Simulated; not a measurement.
# Co2P: one candidate structure

Aim: relax Co2P from this start, structure reported for this formula (Pnma, No. 62), and see where it ends.

Computed with an electronic-structure code (DFT PBE, scalar-relativistic, plane waves, PAW, unless a step's input says otherwise).

## (1) Starting point

The structure is orthorhombic, space group Pnma (No. 62). The conventional cell has a = 5.646 Å, b = 3.513 Å, c = 6.608 Å, α = 90.00°, β = 90.00°, γ = 90.00°. Co (site symmetry m) is surrounded by 4 P at 2.14 to 2.24 Å. Co (site symmetry m) is surrounded by 5 P at 2.29 to 2.54 Å and 8 Co at 2.62 to 2.83 Å. P (site symmetry m) is surrounded by 9 Co at 2.14 to 2.54 Å.

As a file:

```
CELL_PARAMETERS angstrom
5.64600 0.00000 0.00000
0.00000 3.51300 0.00000
0.00000 0.00000 6.60800
ATOMIC_POSITIONS crystal
Co 0.14400 0.75000 0.06470
Co 0.85600 0.25000 0.93530
Co 0.35600 0.25000 0.56470
Co 0.64400 0.75000 0.43530
Co 0.53150 0.75000 0.83430
Co 0.46850 0.25000 0.16570
Co 0.96850 0.25000 0.33430
Co 0.03150 0.75000 0.66570
P 0.75390 0.75000 0.12490
P 0.24610 0.25000 0.87510
P 0.74610 0.25000 0.62490
P 0.25390 0.75000 0.37510
```

## (2) Quick check of gap, pressure and forces

File input.yaml:

```yaml
crystal:
  lattice:
    - [5.646, 0.0, 0.0]
    - [0.0, 3.513, 0.0]
    - [0.0, 0.0, 6.608]
  atoms:
    - { symbol: Co, position: [0.144, 0.75, 0.0647], spin: 3.0 }
    - { symbol: Co, position: [0.856, 0.25, 0.9353], spin: 3.0 }
    - { symbol: Co, position: [0.356, 0.25, 0.5647], spin: 3.0 }
    - { symbol: Co, position: [0.644, 0.75, 0.4353], spin: 3.0 }
    - { symbol: Co, position: [0.5315, 0.75, 0.8343], spin: 3.0 }
    - { symbol: Co, position: [0.4685, 0.25, 0.1657], spin: 3.0 }
    - { symbol: Co, position: [0.9685, 0.25, 0.3343], spin: 3.0 }
    - { symbol: Co, position: [0.0315, 0.75, 0.6657], spin: 3.0 }
    - { symbol: P, position: [0.7539, 0.75, 0.1249] }
    - { symbol: P, position: [0.2461, 0.25, 0.8751] }
    - { symbol: P, position: [0.7461, 0.25, 0.6249] }
    - { symbol: P, position: [0.2539, 0.75, 0.3751] }
basis:
  ecutwfc: 420
kpoints:
  mp_grid: { grid: [4, 6, 4] }
hamiltonian:
  xc: pbe
scf:
  occupations: { method: gaussian, width: 0.1 }
  lower_state_search: "off"
output:
  forces: true
  stress: true
  eigenvalues: true
  populations: true
magnetization:
  spin_polarized: true
```

Started as:

```bash
dft run input.yaml --threads 4 --pin off --max-ram 8192MiB --backend cpu --events-out ev --progress --plain --runs-dir out
```

Log, shortened:

```text
[...]
SCF converged after 21 iterations
Magnetization: 2.5007 μB (79.2504 up, 76.7496 down)
Absolute magnetization: 2.8858 μB (∫|ρ↑−ρ↓|, with the PAW one-centre terms)
Spin contamination: 0.0271 ħ² per cell (⟨S²⟩ above its minimum at these occupations)
[...]
Free energy (F): -44038.118758 eV
[...]
E sigma→0 (E₀):  -44038.084663 eV
Entropy (-TS):   -0.068189 eV (-5.682 meV/atom)
Fermi energy:    17.564935 eV
[...]
--- Forces (eV/Å), atoms counted from 1 ---
  atom   1  Co    -0.10655481     0.00000000    -0.11415482
  atom   2  Co     0.10655481     0.00000000     0.11415482
  atom   3  Co     0.10655481     0.00000000    -0.11415482
[...]
--- Stress (GPa, compression-positive) ---
       -6.921377       0.000000      -0.000000
        0.000000      -5.373259      -0.000000
       -0.000000      -0.000000      -4.907138
  P = ⅓ Tr σ = -5.7339 GPa (-57.339 kbar)
--- Band table (eV; the first three rows and the last of 72) ---
[...]
--- Löwdin populations: 12 sites ---
  site symbol       q [e]    m [muB]
     0     Co     16.6872     0.2486
     1     Co     16.6872     0.2486
     2     Co     16.6872     0.2486
     3     Co     16.6872     0.2486
     4     Co     16.6143     0.4115
     5     Co     16.6143     0.4115
     6     Co     16.6143     0.4115
     7     Co     16.6143     0.4115
     8      P      5.1522    -0.0135
     9      P      5.1522    -0.0135
    10      P      5.1522    -0.0135
    11      P      5.1522    -0.0135
  spilling = 0.014009 (of n_electrons = 156.000000)
```

It took 36 s on 4 threads of Arm Neoverse V1, shared host; peak memory 1 GiB.

By site:

```tsv
atom	moment in the atom's sphere (μB)	Löwdin electrons
Co1	0.25	16.69
Co2	0.25	16.69
Co3	0.25	16.69
Co4	0.25	16.69
Co5	0.41	16.61
Co6	0.41	16.61
Co7	0.41	16.61
Co8	0.41	16.61
P9	-0.01	5.15
P10	-0.01	5.15
P11	-0.01	5.15
P12	-0.01	5.15
```

The Löwdin counts miss 2.19 of the 156 electrons, which the atomic orbitals do not span, so they are no charges.

From the probe: pressure -5.7 GPa, largest force 0.33 eV/Å, gap on this mesh none (metal). With stress or forces this large, a rough relaxation on a coarse mesh goes ahead of the careful one.

(Part 1 of 3 ends here.)
